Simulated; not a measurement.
# CaSi2: further runs on the relaxed cell

The task here is to estimate one member of a computed series from the others.

Program: an electronic-structure code. Level of theory: DFT PBE, scalar-relativistic, plane waves, PAW. These are calculated values, not measurements.

2 further runs of the same task are left out: 2 set aside as unsound or not needed.

**The starting structure**

Symmetry: P-3m1, No. 164, trigonal system. The conventional cell has a = 3.894 Å, b = 3.894 Å, c = 4.929 Å, α = 90.00°, β = 90.00°, γ = 120.00°. Around Ca (site symmetry -3m) lie 6 Si at 3.03 Å. Si (site symmetry 3m) has 3 Si at 2.40 Å and 3 Ca at 3.03 Å as nearest neighbours.

Structure file:

```cif
data_structure
_symmetry_space_group_name_H-M 'P-3m1'
_symmetry_Int_Tables_number 164
_cell_length_a 3.8939
_cell_length_b 3.8939
_cell_length_c 4.9292
_cell_angle_alpha 90.000
_cell_angle_beta 90.000
_cell_angle_gamma 120.000
_cell_volume 64.72
loop_
_atom_site_label
_atom_site_type_symbol
_atom_site_symmetry_multiplicity
_atom_site_Wyckoff_symbol
_atom_site_fract_x
_atom_site_fract_y
_atom_site_fract_z
_atom_site_occupancy
Ca1 Ca 1 a 0.00000 0.00000 0.00000 1
Si1 Si 2 d 0.33333 0.66667 0.41347 1
```

This cell was relaxed beforehand with the same method: volume 21.57 Å³/atom, gap on the mesh none (metal).

The first run:

Input file input.yaml:

```yaml
crystal:
  lattice:
    - [3.8545194032, 0.0, 0.0]
    - [-1.9272597016, 3.3381117226, 0.0]
    - [0.0, 0.0, 4.8793810309]
  atoms:
    - { symbol: Ca, position: [0.0, 0.0, 0.0] }
    - { symbol: Si, position: [0.3333333333, 0.6666666667, 0.4134679207] }
    - { symbol: Si, position: [0.6666666667, 0.3333333333, 0.5865320793] }
basis:
  ecutwfc: 420
kpoints:
  mp_grid: { grid: [12, 12, 10] }
hamiltonian:
  xc: pbe
scf:
  occupations: { method: gaussian, width: 0.1 }
output:
  forces: true
  stress: true
  eigenvalues: true
relax:
  adjacent_minimum: "off"
  f_tol: 0.01
  max_steps: 30
  cell: { stress_tol: 0.1, fix: [volume] }
```

On the command line:

```sh
$ dft run input.yaml --threads 1 --pin off --max-ram 2560MiB --backend cpu --events-out ev --progress --plain --runs-dir out
```

Steps of the session up to this table: The cell scaled to 0.97 of its volume; Volume × 1.03; The cell scaled to 0.94 of its volume; Volume × 1.06; Volume × 0.91; The cell scaled to 1.10 of its volume; Point at V/V0 = 0.88.

One of the session's tables, all rows but one given; the rest of the session is left out.

It belongs to the step «Fit of the equation of state». 

```
volume (Å³/atom)  energy above the lowest point (meV/atom)  pressure (GPa)
          18.986                                      64.0            8.64
          19.633                                      34.4            6.07
          20.280                                      14.7            3.77
          20.927                                       3.5            1.76
          21.575                                       0.0            0.00
          22.222                                         ?               ?
          22.869                                      12.0           -2.88
          23.732                                      31.8           -4.45
```

**Question.** Estimate the row for volume (Å³/atom) = 22.222.

Worked estimate for «energy above the lowest point (meV/atom)». A straight line through the neighbours (21.575, 0.0) and (22.869, 12.0) gives 0.0 + (12.0 − 0.0) × (22.222 − 21.575) / (22.869 − 21.575) = 6.0; a parabola fitted to 4 rows on both sides gives 3.2.

As computed: energy above the lowest point (meV/atom): 3.1; pressure (GPa): -1.52. In «energy above the lowest point (meV/atom)» the line misses by +2.9 and the parabola by +0.1.

Wall-clock times with 3 atoms in the input, where recorded: PBE fixed-volume relaxation (7 runs), 22 to 28 s each on one thread (processor not recorded); PBE cell relaxation, 33 s on one thread of Intel Xeon Platinum 8375C (Ice Lake). The times give a sense of scale, and aren't a controlled comparison. Some hosts were shared, so the times are rough. The program was a development build.
